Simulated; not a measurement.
# A series in volume per atom on HgSe

All results are calculated. Periodic Kohn-Sham DFT of a crystal at fixed atoms; pressure and stress are positive in compression; the energy is the free energy less that of spherical unpolarised free atoms; site moments are those in the method's own spheres, positive along +z.

Cell of the first row (space group Fm-3m, No. 225):
```
CELL_PARAMETERS angstrom
0.00000 2.86540 2.86540
2.86540 0.00000 2.86540
2.86540 2.86540 0.00000
ATOMIC_POSITIONS crystal
Hg 0.00000 0.00000 0.00000
Se 0.50000 0.50000 0.50000
```

Settings of every row: method frozen-core PAW; functional PBEsol; relativity scalar; k mesh 10x10x10; filling fermi-dirac; smearing width 0.03 eV; wave cutoff 420 eV; paw set soft_2.

Atom start moment: 0 on all atoms.

Limits: PAW files made with PBE; no spin-orbit coupling on heavy atoms; the cell comes from a prototype or a list of computed structures and needn't be the stable phase.

| row | volume per atom (Å³) | pressure (GPa) |
| --- | --- | --- |
| 1 | 23.525 | -2.278 |
| 2 | 24.015 | ? |
| 3 | 24.506 | -4.453 |
| 4 | 24.996 | -5.332 |
| 5 | 25.486 | -6.094 |

Question: what pressure should row 2 give?

Worked fit of pressure. Take u = (V_r/V)^(2/3) − 1 with V_r = 24.751 Å³ an atom, which is twice the finite (Eulerian) strain; such expansions in the strain, on which the Birch-Murnaghan equation of state is built, carry the rest volume and the bulk modulus. The shown rows have u = 0.03445, 0.00665, -0.00655, -0.01932. Least squares give pressure = −4.9082 + 66.738 × u + 278.8 × u² GPa; a straight line predicts inner rows, each left out in turn, worse (root mean square 0.12 against 0.0027 GPa). The rows lie off it by 0.000, -0.001, 0.001, 0.000. The withheld row has u = 0.02033, so the fit gives −4.9082 + 66.738 × (0.02033) + 278.8 × (0.02033)² = -3.436 GPa.

The calculation gave -3.441 GPa. The fit lies 0.005 GPa (0.13 % of the column's range) above it; its largest miss of a shown row is 0.001 GPa.

Cost: 5 timed runs behind this (inputs of 2 atoms) took 7.1 to 22 s of wall time each (median 7.2 s), on one thread (processor not recorded). The program was a development build.
